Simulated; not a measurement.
Runs of the program on MgGeP2. The structure is tetragonal, space group I-42d (No. 122). Conventional cell: a = 5.759 Å, b = 5.759 Å, c = 10.624 Å, α = 90.00°, β = 90.00°, γ = 90.00°. Ge (site symmetry -4) has 4 P at 2.33 Å as nearest neighbours. P (site symmetry 2) has 2 Ge at 2.33 Å and 2 Mg at 2.54 Å as nearest neighbours. Mg (site symmetry -4) is surrounded by 4 P at 2.54 Å. The cell comes from a database or a generator and needn't be the stable form of this composition.

```csv
level,gap on the mesh (eV),pressure (GPa),largest force (eV/Å)
PBEsol,1.35,(a),(c)
LDA,1.33,(b),0.02
RPBE,1.58,3.5,(d)
BLYP,1.63,4.5,0.40
revPBE,1.55,3.1,0.16
```

Alike in all rows: task band structure; potentials or basis built-in PAW; no spin polarisation; cell as given; k mesh 5 × 5 × 5; cutoff (eV) 420; smearing fermi-dirac 0.05 eV.

Q: Estimate the missing entries.

A: (a) -0.2; (b) -1.9; (c) 0.03; (d) 0.18.

Caveats: the PAW data sets come from PBE, with cores solved anew for the run's functional, which leaves a small shift of forces and pressure.

A k mesh can miss the band edges, and the runs leave out spin-orbit coupling on Ge.

Runs at the PBE level aren't shown here.

Wall-clock times with 8 atoms in the input: RPBE band structure, 6.5 s; PBEsol band structure, 6.8 s; BLYP band structure, 6.8 s; revPBE band structure, 12 s; LDA band structure, 12 s. They ran on 4 threads of Intel Xeon Platinum 8559C (Emerald Rapids). The times give a sense of scale, and aren't a controlled comparison. The hosts were shared, and the program was a development build.
